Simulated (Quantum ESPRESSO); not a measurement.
CuCl2: equation of state with LDA

CuCl2:

```
Cu Cl
1.0
    -2.25486    2.25486    6.85990
     2.25486   -2.25486    6.85990
     2.25486    2.25486   -6.85990
Cu Cl
1 2
Direct
  0.00000 0.00000 0.00000
  0.00000 0.50000 0.50000
  0.50000 0.00000 0.50000
```

Measurements of this composition are mostly on another form, of space group No. 12.

```
Program             : Quantum ESPRESSO 7.5
Task                : equation of state
Functional          : LDA
Potentials or basis : GBRV 1.5 LDA
Cutoff              : 762 eV
Density cutoff      : 6095 eV
k mesh              : 8 × 8 × 8
Occupations         : fermi-dirac, width 0.05 eV
Spin                : no spin polarisation
```

```json
{"Equilibrium volume": "43.07 Å³/atom (rough: see the caveat)", "Bulk modulus at fixed shape and positions": "29 GPa (rough)"}
```

Energy against volume, from the lowest point:
```
volume (Å³/atom)  energy (meV/atom)
          43.714               0.00
          44.644               3.94
          45.574              10.77
          46.505              20.14
          47.435              31.76
          48.365              45.35
          49.295              60.67
```

All runs of the series together: 25 min on 2 threads of AMD EPYC 7R43 64-Core Processor (Zen 3) (shared host).

Caveat: the minimum lies near or beyond the end of the volumes run; the cell was scaled at fixed shape and fractional positions, which overstates the stiffness of a crystal with free parameters, most of all of layers and chains; the run has no spin polarisation.
